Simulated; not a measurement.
Input, command and steps of a relaxation.

```yaml
crystal:
  lattice:
    - [5.5707331192, 0.0, -0.0031376858]
    - [0.0, 5.676483742, 0.0]
    - [-5.5704849454, 0.0, 7.9163447309]
  atoms:
    - { symbol: Sr, position: [0.2608896421, 0.0444890828, 0.7511609758] }
    - { symbol: Sr, position: [0.7391103579, 0.5444890828, 0.7488390242] }
    - { symbol: Sr, position: [0.7391103579, 0.9555109172, 0.2488390242] }
    - { symbol: Sr, position: [0.2608896421, 0.4555109172, 0.2511609758] }
    - { symbol: Ca, position: [0.5, 0.5, 0.0] }
    - { symbol: Ca, position: [0.5, 0.0, 0.5] }
    - { symbol: W, position: [0.0, 0.5, 0.5] }
    - { symbol: W, position: [0.0, 0.0, 0.0] }
    - { symbol: O, position: [0.857796657, 0.5267940133, 0.2698251914] }
    - { symbol: O, position: [0.142203343, 0.0267940133, 0.2301748086] }
    - { symbol: O, position: [0.142203343, 0.4732059867, 0.7301748086] }
    - { symbol: O, position: [0.857796657, 0.9732059867, 0.7698251914] }
    - { symbol: O, position: [0.3176153208, 0.3123025003, 0.5430396645] }
    - { symbol: O, position: [0.6823846792, 0.8123025003, 0.9569603355] }
    - { symbol: O, position: [0.6823846792, 0.6876974997, 0.4569603355] }
    - { symbol: O, position: [0.3176153208, 0.1876974997, 0.0430396645] }
    - { symbol: O, position: [0.231780407, 0.7744024545, 0.5489465065] }
    - { symbol: O, position: [0.768219593, 0.2744024545, 0.9510534935] }
    - { symbol: O, position: [0.768219593, 0.2255975455, 0.4510534935] }
    - { symbol: O, position: [0.231780407, 0.7255975455, 0.0489465065] }
basis:
  ecutwfc: 420
kpoints:
  mp_grid: { grid: [6, 4, 4] }
hamiltonian:
  xc: pbe
  hubbard: { sites: [{ species: W, l: d, u_eff: 6.2 }] }
scf:
  occupations: { method: gaussian, width: 0.02 }
output:
  forces: true
  stress: true
  eigenvalues: true
relax:
  adjacent_minimum: "off"
  f_tol: 0.01
  max_steps: 30
  cell: { stress_tol: 0.1, fix: [volume] }
```

```bash
dft run input.yaml --threads 4 --pin off --max-ram 10240MiB --backend cpu --events-out ev --progress --plain --runs-dir out
```

Method: DFT PBE+U, scalar-relativistic, plane waves, PAW.

The volume is held at 0.88 times that of the relaxed cell.

Of 5 frames 4 are shown, positions in Å and forces in eV/Å; the SCF threshold varies from step to step. Steps run on the plane waves of an earlier cell, with a Pulay correction in the pressure. The basis is chosen afresh for the last frame, the zero of the energies, and at times for earlier ones too; energy and pressure step there, also at an unchanged geometry.

```xyz
20
Lattice="5.5707 0.0000 -0.0031 0.0000 5.6765 0.0000 -5.5705 0.0000 7.9163" Properties=species:S:1:pos:R:3:forces:R:3 pbc="T T T" step=1 free_energy_over_end_meV_per_atom=1.63 pressure_GPa=20.93
Sr   -2.7310    0.2525    5.9456    0.0008   -0.0122   -0.0022
Sr   -0.0540    3.0908    5.9257   -0.0008   -0.0122    0.0022
Sr    2.7312    5.4239    1.9676   -0.0008    0.0122    0.0022
Sr    0.0543    2.5857    1.9875    0.0008    0.0122   -0.0022
Ca    2.7854    2.8382   -0.0016    0.0000    0.0000    0.0000
Ca    0.0001    0.0000    3.9566    0.0000    0.0000    0.0000
W    -2.7852    2.8382    3.9582    0.0000    0.0000    0.0000
W     0.0000    0.0000    0.0000    0.0000    0.0000    0.0000
O     3.2755    2.9903    2.1333    0.1152   -0.0063   -0.4718
O    -0.4900    0.1521    1.8217   -0.1152   -0.0063    0.4718
O    -3.2753    2.6861    5.7799   -0.1152    0.0063    0.4718
O     0.4903    5.5244    6.0915    0.1152    0.0063   -0.4718
O    -1.2556    1.7728    4.2979    0.4025   -0.2827    0.0722
O    -1.5293    4.6110    7.5735   -0.4025   -0.2827   -0.0722
O     1.2559    3.9037    3.6153   -0.4025    0.2827   -0.0722
O     1.5296    1.0655    0.3397    0.4025    0.2827    0.0722
O    -1.7667    4.3959    4.3449    0.2512    0.3934    0.0780
O    -1.0183    1.5576    7.5265   -0.2512    0.3934   -0.0780
O     1.7670    1.2806    3.5683   -0.2512   -0.3934   -0.0780
O     1.0185    4.1188    0.3867    0.2512   -0.3934    0.0780
20
Lattice="5.5781 0.0000 -0.0014 0.0000 5.6686 0.0000 -5.5755 0.0000 7.9152" Properties=species:S:1:pos:R:3:forces:R:3 pbc="T T T" step=2 free_energy_over_end_meV_per_atom=0.07 pressure_GPa=19.55
Sr   -2.7318    0.2594    5.9458   -0.0079   -0.0316    0.0031
Sr   -0.0533    3.0937    5.9255    0.0079   -0.0316   -0.0031
Sr    2.7345    5.4092    1.9679    0.0079    0.0316   -0.0031
Sr    0.0559    2.5749    1.9882   -0.0079    0.0316    0.0031
Ca    2.7891    2.8343   -0.0007    0.0000    0.0000    0.0000
Ca    0.0013    0.0000    3.9569    0.0000    0.0000    0.0000
W    -2.7877    2.8343    3.9576    0.0000    0.0000    0.0000
W     0.0000    0.0000    0.0000    0.0000    0.0000    0.0000
O     3.2870    2.9778    2.1230   -0.0160   -0.0035    0.0711
O    -0.4966    0.1435    1.8332    0.0160   -0.0035   -0.0711
O    -3.2844    2.6908    5.7908    0.0160    0.0035   -0.0711
O     0.4993    5.5251    6.0805   -0.0160    0.0035    0.0711
O    -1.2444    1.7675    4.3025   -0.0511    0.0488    0.0146
O    -1.5407    4.6018    7.5688    0.0511    0.0488   -0.0146
O     1.2470    3.9011    3.6113    0.0511   -0.0488   -0.0146
O     1.5434    1.0668    0.3449   -0.0511   -0.0488    0.0146
O    -1.7660    4.4049    4.3446   -0.0509   -0.0464   -0.0274
O    -1.0191    1.5706    7.5267    0.0509   -0.0464    0.0274
O     1.7686    1.2637    3.5691    0.0509    0.0464    0.0274
O     1.0217    4.0980    0.3871   -0.0509    0.0464   -0.0274
20
Lattice="5.5721 0.0000 -0.0001 0.0000 5.6746 0.0000 -5.5675 0.0000 7.9140" Properties=species:S:1:pos:R:3:forces:R:3 pbc="T T T" step=3 free_energy_over_end_meV_per_atom=0.02 pressure_GPa=19.70
Sr   -2.7289    0.2542    5.9450    0.0069    0.0174   -0.0041
Sr   -0.0502    3.0914    5.9260   -0.0069    0.0174    0.0041
Sr    2.7335    5.4204    1.9690   -0.0069   -0.0174    0.0041
Sr    0.0548    2.5831    1.9880    0.0069   -0.0174   -0.0041
Ca    2.7861    2.8373    0.0000    0.0000    0.0000    0.0000
Ca    0.0023    0.0000    3.9570    0.0000    0.0000    0.0000
W    -2.7838    2.8373    3.9570    0.0000    0.0000    0.0000
W     0.0000    0.0000    0.0000    0.0000    0.0000    0.0000
O     3.2822    2.9831    2.1247   -0.0014   -0.0109    0.0110
O    -0.4939    0.1459    1.8322    0.0014   -0.0109   -0.0110
O    -3.2776    2.6914    5.7892    0.0014    0.0109   -0.0110
O     0.4985    5.5287    6.0817   -0.0014    0.0109    0.0110
O    -1.2423    1.7703    4.3040    0.0015    0.0159   -0.0095
O    -1.5368    4.6076    7.5669   -0.0015    0.0159    0.0095
O     1.2469    3.9042    3.6099   -0.0015   -0.0159    0.0095
O     1.5414    1.0670    0.3470    0.0015   -0.0159   -0.0095
O    -1.7649    4.4086    4.3414   -0.0063   -0.0128   -0.0064
O    -1.0142    1.5713    7.5295    0.0063   -0.0128    0.0064
O     1.7695    1.2659    3.5725    0.0063    0.0128    0.0064
O     1.0188    4.1032    0.3844   -0.0063    0.0128   -0.0064
20
Lattice="5.5740 0.0000 0.0003 0.0000 5.6701 0.0000 -5.5690 0.0000 7.9171" Properties=species:S:1:pos:R:3:forces:R:3 pbc="T T T" step=5 free_energy_over_end_meV_per_atom=0.00 pressure_GPa=19.70
Sr   -2.7301    0.2568    5.9468   -0.0039    0.0023   -0.0014
Sr   -0.0493    3.0918    5.9292    0.0039    0.0023    0.0014
Sr    2.7352    5.4133    1.9706    0.0039   -0.0023    0.0014
Sr    0.0544    2.5783    1.9882   -0.0039   -0.0023   -0.0014
Ca    2.7870    2.8351    0.0001    0.0000    0.0000    0.0000
Ca    0.0025    0.0000    3.9587    0.0000    0.0000    0.0000
W    -2.7845    2.8351    3.9586    0.0000    0.0000    0.0000
W     0.0000    0.0000    0.0000    0.0000    0.0000    0.0000
O     3.2797    2.9761    2.1255    0.0046   -0.0016   -0.0019
O    -0.4901    0.1411    1.8333   -0.0046   -0.0016    0.0019
O    -3.2746    2.6940    5.7919   -0.0046    0.0016    0.0019
O     0.4952    5.5290    6.0841    0.0046    0.0016   -0.0019
O    -1.2379    1.7748    4.3035   -0.0044   -0.0031    0.0004
O    -1.5415    4.6099    7.5725    0.0044   -0.0031   -0.0004
O     1.2430    3.8953    3.6139    0.0044    0.0031   -0.0004
O     1.5466    1.0602    0.3449   -0.0044    0.0031    0.0004
O    -1.7701    4.4101    4.3368   -0.0003    0.0002    0.0038
O    -1.0093    1.5750    7.5392    0.0003    0.0002   -0.0038
O     1.7751    1.2600    3.5806    0.0003   -0.0002   -0.0038
O     1.0144    4.0951    0.3782   -0.0003   -0.0002    0.0038
```

Time: 55 s on 4 threads of Intel(R) Xeon(R) 6975P-C (Granite Rapids), with other jobs on the host, peak memory 1.8 GiB.

Spin–orbit coupling is left out, which can shift energies with elements as heavy as these.